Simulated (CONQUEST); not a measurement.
CuSiO3:

```
Cu Si O
1.0
     2.86025    0.00000    0.00000
     0.00000    4.91824    0.00000
     0.00000    0.00000    8.95814
Cu Si O
2 2 6
Direct
  0.00000 0.50000 0.00000
  0.00000 0.50000 0.50000
  0.50000 0.12214 0.25000
  0.50000 0.87786 0.75000
  0.00000 0.05477 0.75000
  0.00000 0.94523 0.25000
  0.50000 0.30434 0.09725
  0.50000 0.69566 0.90275
  0.50000 0.30434 0.40275
  0.50000 0.69566 0.59725
```

The cell is a database's computed one.

```yaml
Program: CONQUEST 1.3
Task: single point
Functional: PBE
Potentials_or_basis: PseudoDojo NC PBE, DZP, grid cutoff 150 Ha
k_mesh: 9 × 6 × 3
Occupations: fermi-dirac, width 0.05 eV
Spin: no spin polarisation
```

On this cell: pressure 3.6 GPa; largest force 0.688 eV/Å; band gap on the k mesh none (metal or under the smearing width).

The same run follows on a disturbed copy (atoms moved at random, drawn with an rms of 0.05 Å):

```xyz
10
Lattice="2.8603 0.0000 0.0000 0.0000 4.9182 0.0000 0.0000 0.0000 8.9581" Properties=species:S:1:pos:R:3 pbc="T T T"
Cu    2.8319    2.3835    0.0125
Cu    0.0079    2.4980    4.4600
Si    1.4286    0.6315    2.2686
Si    1.4654    4.3003    6.7250
O     2.8337    0.2553    6.6700
O     0.0165    4.6230    2.2551
O     1.4312    1.4753    0.8660
O     1.4451    3.4235    8.1027
O     1.4295    1.5536    3.5615
O     1.4514    3.4368    5.3233
```

What does the disturbed cell give?

The energy (extrapolated to zero smearing) moves by +17.1 meV/atom; pressure 4.2 GPa; largest force 2.475 eV/Å; band gap on the k mesh none (metal or under the smearing width).

Forces on the atoms (eV/Å):
```
Cu   0.754  0.635 -0.352
Cu   0.087  0.020 -0.040
Si   0.363 -2.189 -1.096
Si  -1.589  0.099 -0.145
O    1.784  0.599  0.237
O   -0.427  0.491  0.163
O   -0.389  0.130 -0.524
O   -0.466 -0.500  0.455
O    0.087  1.035  1.694
O   -0.240 -0.306 -0.310
```

Stress tensor (GPa, compression positive):
```
 4.34  2.47 -0.29
 2.47  2.62  1.58
-0.29  1.58  5.61
```

Caveats: the basis of atomic orbitals isn't converged, which shifts pressures, moduli and gaps; the run has no spin polarisation; semilocal functionals often make such compounds metallic where correlation or magnetic order opens a gap, which also shifts bond lengths.

Run times: of two timed runs behind this (PBE single point), the shorter took 2.5 min of wall time and the longer 3.5 min, on one thread of Intel Xeon Platinum 8488C (Sapphire Rapids). Launch command: `OMP_NUM_THREADS=1 Conquest`. The hosts were shared with other jobs.
